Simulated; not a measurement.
Wanted: the native input for a run.

```yaml
Task: phonons
Functional: PBEsol
Potentials_or_basis: built-in PAW
Cutoff: "420 eV (not typed: the program's choice for these potentials)"
k_mesh: 6 × 6 × 4
Occupations: fixed
Spin: no spin polarisation
```

Crystal: InP.

```
In P
1.0
     4.16811    0.00000    0.00000
    -2.08406    3.60969    0.00000
     0.00000    0.00000    6.83999
In P
2 2
Direct
  0.33333 0.66667 0.00020
  0.66667 0.33333 0.50020
  0.33333 0.66667 0.37480
  0.66667 0.33333 0.87480
```

Measurements of this composition are mostly on another form, of space group No. 216.

One way to write it, as run:

input.yaml

```yaml
crystal:
  lattice:
    - [4.1681106533, 0.0, 0.0]
    - [-2.0840553266, 3.6096897115, 0.0]
    - [0.0, 0.0, 6.83999007]
  atoms:
    - { symbol: In, position: [0.3333333333, 0.6666666667, 0.00019625] }
    - { symbol: In, position: [0.6666666667, 0.3333333333, 0.50019625] }
    - { symbol: P, position: [0.3333333333, 0.6666666667, 0.37480475] }
    - { symbol: P, position: [0.6666666667, 0.3333333333, 0.87480475] }
hamiltonian:
  xc: pbesol
  pseudopotentials: { kind: paw }
kpoints:
  mp_grid: { grid: [6, 6, 4] }
scf:
  occupations: { method: fixed }
phonons:
  method: dfpt
  dielectric: true
  rigid_motions: translations
```

Potentials or basis: built-in PAW.

Command:

```sh
$ dft run input.yaml --threads 2 --pin off --max-ram 5120MiB --backend cpu --events-out ev --progress --plain --runs-dir out
```

Results of the run:

- Band gap on the k mesh: 0.56 eV, direct
- Highest phonon frequency at Γ, LO-TO splitting left out: 320 cm⁻¹

Caveat: spin-orbit coupling is left out, which moves the levels of the heavy elements.

It took 2.3 min on 2 threads of Arm Neoverse V1, with other jobs on the host, peak memory 1.6 GiB.
